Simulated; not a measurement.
# CsCdF3 under pressure: fit and missing row

CsCdF3, Pm-3m, a = 4.462 Å. The structure is a Materials Project entry; whether it is the stable form wasn't checked. The program: PBEsol, PAW, 420 eV, Γ-centred 6×6×6 mesh on 5 atoms, Gaussian smearing 0.02 eV; no spin polarisation. Cell and atoms are relaxed at each pressure, and no other structure is tried, so the rows at high pressure may lie past a change of phase.

| V (Å³/atom) | P (GPa) |
| --- | --- |
| ? | 90.00 |
| 12.635 | 50.00 |
| 14.166 | 24.92 |
| 15.493 | 12.03 |
| 16.801 | 3.99 |
| 17.490 | 1.00 |
| 17.773 | -0.04 |
| 18.051 | -0.97 |

Question: Take V0 = 17.773 Å³/atom, count pressures from its P0 = -0.04 GPa, fit the third-order Birch–Murnaghan form to the other rows, and predict the missing volume.

Answer: With the Eulerian strain f = ½[(V0/V)^(2/3) − 1] and y = (P − P0)/[3f(1 + 2f)^(5/2)], the form is the line y = B0 + 1.5 B0 (B0′ − 4) f. Rows (f, y): 0.12771, 74.0; 0.08163, 69.8; 0.04792, 66.8; 0.01910, 64.0; 0.00538, 62.7; -0.00515, 61.8. Means f = 0.04610, y = 66.517; Σ(Δf)² = 0.01294, ΣΔfΔy = 1.193; the slope is their ratio. y = 62.27 + 92.20 f GPa, so B0 = 62.3 GPa and B0′ = 4 + 2 × (92.20)/(3 × 62.27) = 4.99. P = 90.00 GPa is met at f = 0.17808 (y = 78.69), so V = V0 (1 + 2f)^(−3/2) = 11.254 Å³/atom. The run gave 11.235 Å³/atom, so the fit is 0.019 Å³/atom too high, 0.28 % of the span of the series, against an rms of 0.002 Å³/atom on the fitted rows. The row lies outside the fitted range. A fourth-order term fitted to the same rows gives P = 90.43 GPa at this row's volume (the line 90.71, the run 90.00), which recovers part of the miss.

Symmetry holds off the tilts and polar distortions that many cubic perovskites undergo.

Timing: 16 of the runs behind this (inputs of 5 atoms) took 6 to 19 s of wall time each (median 9 s), on 1 to 2 threads of AMD EPYC 7R43 (Zen 3) or Intel Xeon Platinum 8488C (Sapphire Rapids). For example: PBEsol cell relaxation, 6 s on 2 threads. Launch command of the longest: `dft run input.yaml --threads 1 --pin off --max-ram 2560MiB --backend cpu --events-out ev --progress --plain --runs-dir out`. The hosts were shared, so the times are rough. The program was a development build.
